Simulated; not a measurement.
A relaxation computed with an electronic-structure code, from input to last step.

```yaml
crystal:
  lattice:
    - [0.0, 5.8032954561, 5.8032954561]
    - [5.8032954561, 0.0, 5.8032954561]
    - [5.8032954561, 5.8032954561, 0.0]
  atoms:
    - { symbol: Ba, position: [0.25, 0.25, 0.25] }
    - { symbol: Ba, position: [0.75, 0.75, 0.75] }
    - { symbol: Cu, position: [0.5, 0.5, 0.5] }
    - { symbol: Cu, position: [0.0, 0.0, 0.0] }
    - { symbol: Cu, position: [0.79400094, 0.43491617, 0.56508383] }
    - { symbol: Cu, position: [0.29400094, 0.70599906, 0.06508383] }
    - { symbol: Cu, position: [0.06508383, 0.93491617, 0.29400094] }
    - { symbol: Cu, position: [0.29400094, 0.93491617, 0.70599906] }
    - { symbol: Cu, position: [0.93491617, 0.29400094, 0.06508383] }
    - { symbol: Cu, position: [0.93491617, 0.70599906, 0.29400094] }
    - { symbol: Cu, position: [0.06508383, 0.29400094, 0.70599906] }
    - { symbol: Cu, position: [0.56508383, 0.43491617, 0.20599906] }
    - { symbol: Cu, position: [0.20599906, 0.43491617, 0.79400094] }
    - { symbol: Cu, position: [0.43491617, 0.20599906, 0.56508383] }
    - { symbol: Cu, position: [0.20599906, 0.79400094, 0.56508383] }
    - { symbol: Cu, position: [0.43491617, 0.56508383, 0.79400094] }
    - { symbol: Cu, position: [0.56508383, 0.79400094, 0.43491617] }
    - { symbol: Cu, position: [0.79400094, 0.20599906, 0.43491617] }
    - { symbol: Cu, position: [0.79400094, 0.56508383, 0.20599906] }
    - { symbol: Cu, position: [0.06508383, 0.70599906, 0.93491617] }
    - { symbol: Cu, position: [0.70599906, 0.29400094, 0.93491617] }
    - { symbol: Cu, position: [0.70599906, 0.93491617, 0.06508383] }
    - { symbol: Cu, position: [0.29400094, 0.06508383, 0.93491617] }
    - { symbol: Cu, position: [0.93491617, 0.06508383, 0.70599906] }
    - { symbol: Cu, position: [0.70599906, 0.06508383, 0.29400094] }
    - { symbol: Cu, position: [0.56508383, 0.20599906, 0.79400094] }
    - { symbol: Cu, position: [0.43491617, 0.79400094, 0.20599906] }
    - { symbol: Cu, position: [0.20599906, 0.56508383, 0.43491617] }
basis:
  ecutwfc: 420
kpoints:
  mp_grid: { grid: [4, 4, 4] }
hamiltonian:
  xc: pbe
scf:
  occupations: { method: gaussian, width: 0.1 }
  lower_state_search: "off"
output:
  forces: true
  stress: true
  eigenvalues: true
relax:
  adjacent_minimum: "off"
  f_tol: 0.04
  max_steps: 70
  cell: { stress_tol: 0.4 }
```

```bash
dft run input.yaml --threads 4 --pin off --max-ram 10240MiB --backend cpu --events-out ev --progress --plain --runs-dir out
```

Level of theory: DFT PBE, scalar-relativistic, plane waves, PAW.

Of 4 frames 4 are shown, positions in Å and forces in eV/Å; the SCF threshold varies from step to step. Steps run on the plane waves of an earlier cell, with a Pulay correction in the pressure. The basis is chosen afresh for the last frame, the zero of the energies, and at times for earlier ones too; energy and pressure step there, also at an unchanged geometry.

```xyz
28
Lattice="0.0000 5.8033 5.8033 5.8033 0.0000 5.8033 5.8033 5.8033 0.0000" Properties=species:S:1:pos:R:3:forces:R:3 pbc="T T T" step=1 free_energy_over_end_meV_per_atom=7.63 pressure_GPa=4.51
Ba    2.9016    2.9016    2.9016    0.0000    0.0000    0.0000
Ba    8.7049    8.7049    8.7049    0.0000    0.0000    0.0000
Cu    5.8033    5.8033    5.8033    0.0000    0.0000    0.0000
Cu    0.0000    0.0000    0.0000    0.0000    0.0000    0.0000
Cu    5.8033    7.8872    7.1318    0.0000    0.0240    0.1125
Cu    4.4748    2.0839    5.8033   -0.1125    0.0240    0.0000
Cu    7.1318    2.0839    5.8033    0.1125    0.0240    0.0000
Cu    9.5227    5.8033    7.1318   -0.0240    0.0000    0.1125
Cu    2.0839    5.8033    7.1318    0.0240    0.0000    0.1125
Cu    5.8033    7.1318    9.5227    0.0000    0.1125   -0.0240
Cu    5.8033    4.4748    2.0839    0.0000   -0.1125    0.0240
Cu    3.7194    4.4748    5.8033   -0.0240   -0.1125    0.0000
Cu    7.1318    5.8033    3.7194    0.1125    0.0000   -0.0240
Cu    4.4748    5.8033    3.7194   -0.1125    0.0000   -0.0240
Cu    7.8872    4.4748    5.8033    0.0240   -0.1125    0.0000
Cu    7.8872    7.1318    5.8033    0.0240    0.1125    0.0000
Cu    7.1318    5.8033    7.8872    0.1125    0.0000    0.0240
Cu    3.7194    7.1318    5.8033   -0.0240    0.1125    0.0000
Cu    4.4748    5.8033    7.8872   -0.1125    0.0000    0.0240
Cu    9.5227    5.8033    4.4748   -0.0240    0.0000   -0.1125
Cu    7.1318    9.5227    5.8033    0.1125   -0.0240    0.0000
Cu    5.8033    4.4748    9.5227    0.0000   -0.1125   -0.0240
Cu    5.8033    7.1318    2.0839    0.0000    0.1125    0.0240
Cu    4.4748    9.5227    5.8033   -0.1125   -0.0240    0.0000
Cu    2.0839    5.8033    4.4748    0.0240    0.0000   -0.1125
Cu    5.8033    7.8872    4.4748    0.0000    0.0240   -0.1125
Cu    5.8033    3.7194    7.1318    0.0000   -0.0240    0.1125
Cu    5.8033    3.7194    4.4748    0.0000   -0.0240   -0.1125
28
Lattice="0.0000 5.8456 5.8456 5.8456 0.0000 5.8456 5.8456 5.8456 0.0000" Properties=species:S:1:pos:R:3:forces:R:3 pbc="T T T" step=2 free_energy_over_end_meV_per_atom=1.73 pressure_GPa=1.96
Ba    2.9228    2.9228    2.9228    0.0000    0.0000    0.0000
Ba    8.7683    8.7683    8.7683    0.0000    0.0000    0.0000
Cu    5.8456    5.8456    5.8456    0.0000    0.0000    0.0000
Cu    0.0000    0.0000    0.0000    0.0000    0.0000    0.0000
Cu    5.8456    7.9438    7.1830    0.0000    0.0102    0.0652
Cu    4.5081    2.0983    5.8456   -0.0652    0.0102    0.0000
Cu    7.1830    2.0983    5.8456    0.0652    0.0102    0.0000
Cu    9.5928    5.8456    7.1830   -0.0102    0.0000    0.0652
Cu    2.0983    5.8456    7.1830    0.0102    0.0000    0.0652
Cu    5.8456    7.1830    9.5928    0.0000    0.0652   -0.0102
Cu    5.8456    4.5081    2.0983    0.0000   -0.0652    0.0102
Cu    3.7473    4.5081    5.8456   -0.0102   -0.0652    0.0000
Cu    7.1830    5.8456    3.7473    0.0652    0.0000   -0.0102
Cu    4.5081    5.8456    3.7473   -0.0652    0.0000   -0.0102
Cu    7.9438    4.5081    5.8456    0.0102   -0.0652    0.0000
Cu    7.9438    7.1830    5.8456    0.0102    0.0652    0.0000
Cu    7.1830    5.8456    7.9438    0.0652    0.0000    0.0102
Cu    3.7473    7.1830    5.8456   -0.0102    0.0652    0.0000
Cu    4.5081    5.8456    7.9438   -0.0652    0.0000    0.0102
Cu    9.5928    5.8456    4.5081   -0.0102    0.0000   -0.0652
Cu    7.1830    9.5928    5.8456    0.0652   -0.0102    0.0000
Cu    5.8456    4.5081    9.5928    0.0000   -0.0652   -0.0102
Cu    5.8456    7.1830    2.0983    0.0000    0.0652    0.0102
Cu    4.5081    9.5928    5.8456   -0.0652   -0.0102    0.0000
Cu    2.0983    5.8456    4.5081    0.0102    0.0000   -0.0652
Cu    5.8456    7.9438    4.5081    0.0000    0.0102   -0.0652
Cu    5.8456    3.7473    7.1830    0.0000   -0.0102    0.0652
Cu    5.8456    3.7473    4.5081    0.0000   -0.0102   -0.0652
28
Lattice="0.0000 5.8780 5.8780 5.8780 0.0000 5.8780 5.8780 5.8780 0.0000" Properties=species:S:1:pos:R:3:forces:R:3 pbc="T T T" step=3 free_energy_over_end_meV_per_atom=0.28 pressure_GPa=0.14
Ba    2.9390    2.9390    2.9390    0.0000    0.0000    0.0000
Ba    8.8170    8.8170    8.8170    0.0000    0.0000    0.0000
Cu    5.8780    5.8780    5.8780    0.0000    0.0000    0.0000
Cu    0.0000    0.0000    0.0000    0.0000    0.0000    0.0000
Cu    5.8780    7.9874    7.2243    0.0000   -0.0007    0.0173
Cu    4.5318    2.1093    5.8780   -0.0173   -0.0007    0.0000
Cu    7.2243    2.1093    5.8780    0.0173   -0.0007    0.0000
Cu    9.6467    5.8780    7.2243    0.0007    0.0000    0.0173
Cu    2.1093    5.8780    7.2243   -0.0007    0.0000    0.0173
Cu    5.8780    7.2243    9.6467    0.0000    0.0173    0.0007
Cu    5.8780    4.5318    2.1093    0.0000   -0.0173   -0.0007
Cu    3.7687    4.5318    5.8780    0.0007   -0.0173    0.0000
Cu    7.2243    5.8780    3.7687    0.0173    0.0000    0.0007
Cu    4.5318    5.8780    3.7687   -0.0173    0.0000    0.0007
Cu    7.9874    4.5318    5.8780   -0.0007   -0.0173    0.0000
Cu    7.9874    7.2243    5.8780   -0.0007    0.0173    0.0000
Cu    7.2243    5.8780    7.9874    0.0173    0.0000   -0.0007
Cu    3.7687    7.2243    5.8780    0.0007    0.0173    0.0000
Cu    4.5318    5.8780    7.9874   -0.0173    0.0000   -0.0007
Cu    9.6467    5.8780    4.5318    0.0007    0.0000   -0.0173
Cu    7.2243    9.6467    5.8780    0.0173    0.0007    0.0000
Cu    5.8780    4.5318    9.6467    0.0000   -0.0173    0.0007
Cu    5.8780    7.2243    2.1093    0.0000    0.0173   -0.0007
Cu    4.5318    9.6467    5.8780   -0.0173    0.0007    0.0000
Cu    2.1093    5.8780    4.5318   -0.0007    0.0000   -0.0173
Cu    5.8780    7.9874    4.5318    0.0000   -0.0007   -0.0173
Cu    5.8780    3.7687    7.2243    0.0000    0.0007    0.0173
Cu    5.8780    3.7687    4.5318    0.0000    0.0007   -0.0173
28
Lattice="0.0000 5.8780 5.8780 5.8780 0.0000 5.8780 5.8780 5.8780 0.0000" Properties=species:S:1:pos:R:3:forces:R:3 pbc="T T T" step=4 free_energy_over_end_meV_per_atom=0.00 pressure_GPa=0.11
Ba    2.9390    2.9390    2.9390    0.0000    0.0000    0.0000
Ba    8.8170    8.8170    8.8170    0.0000    0.0000    0.0000
Cu    5.8780    5.8780    5.8780    0.0000    0.0000    0.0000
Cu    0.0000    0.0000    0.0000    0.0000    0.0000    0.0000
Cu    5.8780    7.9874    7.2243    0.0000   -0.0009    0.0172
Cu    4.5318    2.1093    5.8780   -0.0172   -0.0009    0.0000
Cu    7.2243    2.1093    5.8780    0.0172   -0.0009    0.0000
Cu    9.6467    5.8780    7.2243    0.0009    0.0000    0.0172
Cu    2.1093    5.8780    7.2243   -0.0009    0.0000    0.0172
Cu    5.8780    7.2243    9.6467    0.0000    0.0172    0.0009
Cu    5.8780    4.5318    2.1093    0.0000   -0.0172   -0.0009
Cu    3.7687    4.5318    5.8780    0.0009   -0.0172    0.0000
Cu    7.2243    5.8780    3.7687    0.0172    0.0000    0.0009
Cu    4.5318    5.8780    3.7687   -0.0172    0.0000    0.0009
Cu    7.9874    4.5318    5.8780   -0.0009   -0.0172    0.0000
Cu    7.9874    7.2243    5.8780   -0.0009    0.0172    0.0000
Cu    7.2243    5.8780    7.9874    0.0172    0.0000   -0.0009
Cu    3.7687    7.2243    5.8780    0.0009    0.0172    0.0000
Cu    4.5318    5.8780    7.9874   -0.0172    0.0000   -0.0009
Cu    9.6467    5.8780    4.5318    0.0009    0.0000   -0.0172
Cu    7.2243    9.6467    5.8780    0.0172    0.0009    0.0000
Cu    5.8780    4.5318    9.6467    0.0000   -0.0172    0.0009
Cu    5.8780    7.2243    2.1093    0.0000    0.0172   -0.0009
Cu    4.5318    9.6467    5.8780   -0.0172    0.0009    0.0000
Cu    2.1093    5.8780    4.5318   -0.0009    0.0000   -0.0172
Cu    5.8780    7.9874    4.5318    0.0000   -0.0009   -0.0172
Cu    5.8780    3.7687    7.2243    0.0000    0.0009    0.0172
Cu    5.8780    3.7687    4.5318    0.0000    0.0009   -0.0172
```

Time: 90 s on 4 threads of Intel(R) Xeon(R) Platinum 8375C CPU @ 2.90GHz (Ice Lake) (shared host), peak memory 2.8 GiB.

The k mesh is coarse.